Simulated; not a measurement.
BaO2:

```
Ba O
1.0
    -1.90080    1.90080    3.38930
     1.90080   -1.90080    3.38930
     1.90080    1.90080   -3.38930
Ba O
1 2
Cartesian
  0.0000 0.0000 0.0000
  0.0000 0.0000 4.1302
  0.0000 0.0000 2.6484
```

```yaml
Program: an electronic-structure code
Task: single point
Functional: PBE
Potentials_or_basis: built-in PAW
Cutoff: "420 eV (not typed: the program's choice for these potentials)"
k_mesh: 10 × 10 × 10
Occupations: fermi-dirac, width 0.05 eV
Spin: no spin polarisation
```

On this cell: pressure 2.9 GPa; largest force 0.072 eV/Å; band gap on the k mesh 2.26 eV, direct.

The same run follows on a disturbed copy (atoms moved at random, drawn with an rms of 0.05 Å):

```xyz
3
Lattice="-1.9008 1.9008 3.3893 1.9008 -1.9008 3.3893 1.9008 1.9008 -3.3893" Properties=species:S:1:pos:R:3 pbc="T T T"
Ba    0.0010    0.0579    0.0013
O    -0.0009    0.0198    4.1760
O     0.0248    0.0320    2.6620
```

Task: What does the disturbed cell give?

Result: The energy moves by +4.1 meV/atom; pressure 2.1 GPa; largest force 0.686 eV/Å; band gap on the k mesh 2.41 eV, direct.

Forces on the atoms (eV/Å):
```
Ba   0.028 -0.074  0.089
O    0.016  0.048 -0.684
O   -0.044  0.026  0.595
```

Stress tensor (GPa, compression positive):
```
 2.68 -0.02  0.15
-0.02  2.68  0.06
 0.15  0.06  1.04
```

Caveats: spin-orbit coupling is left out, which moves the levels of the heavy elements.

A k mesh can miss the band edges.

Time and hardware: of two timed runs behind this (PBE single point; inputs of 3 atoms), the shorter needed 3.2 s of wall time and the longer 20 s, on 2 threads of Arm Neoverse V1. Launch command: `dft run input.yaml --threads 2 --pin off --max-ram 5120MiB --backend cpu --events-out ev --progress --plain --runs-dir out`. The hosts were shared, so the times are rough. The program was a development build.
